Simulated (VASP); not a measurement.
NbRu under changes of volume

One of the cells (15.803 Å³/atom); the others are scaled copies at fixed shape and fractional positions:

```
Ru Nb
1.0
     3.16170    0.00000    0.00000
     0.00000    3.16170    0.00000
     0.00000    0.00000    3.16170
Ru Nb
1 1
Direct
  0.50000 0.50000 0.50000
  0.00000 0.00000 0.00000
```

```yaml
Program: VASP 6.6.1
Functional: r2SCAN
Potentials_or_basis: VASP PAW PBE potentials, release 64 (Ru_pv, Nb_sv)
Cutoff: 520 eV
k_mesh: 8 × 8 × 8
Occupations: fermi-dirac, width 0.05 eV
Spin: no spin polarisation
```

| volume (Å³/atom) | energy over the lowest point (meV/atom) | pressure (GPa) |
| --- | --- | --- |
| 15.171 | 20.98 | 11.0 |
| 15.487 | ? | ? |
| 15.803 | 0.00 | 0.0 |
| 16.119 | 4.68 | -4.7 |
| 16.435 | 18.15 | -8.9 |

Q: What does the run at 15.487 Å³/atom give?

A: Energy over the lowest point 5.07 meV/atom; pressure 5.2 GPa.

Worked out: A Birch-Murnaghan fit of order 2 (a polynomial in V^(-2/3)) to the other rows has its minimum at 15.80 Å³/atom with B0 = V·E''(V) = 247 GPa. It gives 5.10 meV/atom at 15.487 Å³/atom, against the run's 5.07, and -dE/dV = 5.2 GPa, against 5.2.

Energies are extrapolated to zero smearing.

Caveats: the PAW data sets were made with another functional, which shifts forces and pressure a little.

Timing: 5 timed runs behind this (r2SCAN equation of state; inputs of 2 atoms) took 38 to 45 s of wall time each (median 41 s), on one MPI rank of Intel Xeon Platinum 8488C (Sapphire Rapids). Launch command: `mpirun -np 1 vasp_std > vasp.out`. The hosts were shared, so the times are rough.
